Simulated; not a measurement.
Level of theory: DFT PBE, scalar-relativistic, plane waves, PAW. Settings: cutoff 420 eV, Γ-centred meshes spaced at most about 0.3 Å⁻¹, and about 0.25 Å⁻¹ or finer for metals (2π included), Gaussian smearing. Spin is collinear in cells that carry moments; the others ran without spin or lost their moments.

Temperature and zero-point effects are left out.

Compare these two cells of TiAl₂, each relaxed at this level.

A. (parallel moments up to 0.6 μB)

```
Al Ti
1.0
     4.54252    0.00000    0.00000
    -2.27126    3.93394    0.00000
     0.00000    0.00000    2.82350
Al Ti
2 1
Direct
  0.33333 0.66667 0.50000
  0.66667 0.33333 0.00000
  0.00000 0.00000 0.50000
```

B. (no moments)

```
Ti Al
1.0
    -1.98424    1.98424   12.15527
     1.98424   -1.98424   12.15527
     1.98424    1.98424  -12.15527
Ti Al
4 8
Cartesian
  0.0000 1.9842 4.1846
  0.0000 0.0000 22.4175
  0.0000 1.9842 7.9706
  0.0000 0.0000 1.8930
  0.0000 0.0000 10.0528
  0.0000 0.0000 6.0807
  0.0000 0.0000 18.2298
  1.9842 0.0000 8.1801
  1.9842 0.0000 3.9751
  1.9842 0.0000 12.1522
  1.9842 0.0000 0.0031
  0.0000 0.0000 14.2578
```

Question: Which form is favoured at zero pressure, and by what margin per atom?

Answer: B is lower, by 0.47 eV/atom. A has space group P-6m2 (No. 187), 16.8 Å³/atom and no gap on its mesh; B has Ti and Al ordered on fcc sites, space group I4_1/amd (No. 141), 16.0 Å³/atom and no gap. Counting all near atoms (those within 1.25 times the shortest distance at each site; a slash parts the counts of unlike sites), A has Ti 11, Al 11/14 and B has Ti 12, Al 12. Their magnetic states differ too. The denser one is the lower, and pressure would at first widen the difference. Origin: A, invented; B, reached from a Materials Project cell.

The magnetic state reached may not be the lowest. Cells relaxed within their symmetry can be saddle points. Some candidate types were left out of the draw beforehand, so a known form may be missing.
